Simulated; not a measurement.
Point defect: Cs on a Li site in LiCl

All numbers below come from an electronic-structure code, DFT PBE, scalar-relativistic, plane waves, PAW. (420 eV cutoff, 2×2×2 k-mesh, shifted by half a step, Gaussian smearing of 0.01 eV, collinear spin in charge +1, -1 alone)

Host crystal, relaxed:

```
CELL_PARAMETERS angstrom
0.00000 2.57447 2.57447
2.57447 0.00000 2.57447
2.57447 2.57447 0.00000
ATOMIC_POSITIONS crystal
Li 0.00000 0.00000 0.00000
Cl 0.50000 0.50000 0.50000
```

Supercell of 32 atoms, rows in host cell vectors: 3 -1 -1; -1 3 -1; -1 -1 3. Atoms relax at the host's cell, keeping the symmetry that the supercell leaves at the site. The cell is small, so energies carry finite-size errors of tenths of an eV. The host's Kohn–Sham gap is 6.26 eV. Atoms are taken from and returned to the elements' standard states. Charged cells are corrected for image charges with the computed static dielectric tensor (mean 15.4) and aligned with the host's potential at far atoms (alignment terms reach 0.82 eV; the program doubts the alignment in some charges, where it is up to 0.82 eV). No band-filling term is added, and the Fermi level counts from the host's valence band top.

Spin-orbit coupling is left out, which matters for the bands and energies of heavy elements.

Defect: Cs on a Li site set at (0.000, 0.000, 0.000) of the host cell. Before relaxation its nearest neighbours are 6 Cl at 2.57 Å.

```tsv
charge	E_f at the valence band top (eV)	over the neutral state (eV)	moment (μB)	largest move (Å)	atoms near the site
+1	2.79	0.06	1.00	0.35	6 Cl at 2.93 Å
0	2.73	0.00	0.00	0.36	6 Cl at 2.94 Å
-1	9.56	6.83	0.50	0.38	6 Cl at 2.95 Å
```

Among the charges computed the stable one is 0 at the valence band top and stays so across the gap. In charge +1, -1 the extra carrier would gain by moving to a band edge of the host, so it isn't bound in the gap. In charge +1, -1 the cell has partly filled bands: a level of the defect may be part filled, the carrier may sit in the host's bands, or levels may cross between the k points, so transitions that involve it are doubtful. Without the alignment that the program doubts, the level (+1/0) would lie at 0.67 eV, inside the gap, so these runs don't decide whether the defect changes charge there. Fractional moments come from partly filled bands of the small cell.

Time and hardware: 7 of the runs behind this took 3.3 to 30 s of wall time each (median 5.9 s), on 1 to 4 threads of Arm Neoverse N1 or Arm Neoverse V1 (where recorded). For example: PBE single point, 5.5 s on 4 threads; PBE relaxation (3 runs), 20 to 30 s each on 4 threads. Launch command of the longest: `dft run input.yaml --threads 4 --pin off --max-ram 6144MiB --backend cpu --events-out ev --progress --plain --runs-dir out`. Each time covers all that its run computed. Some machines were shared with other jobs. The program was a development build.
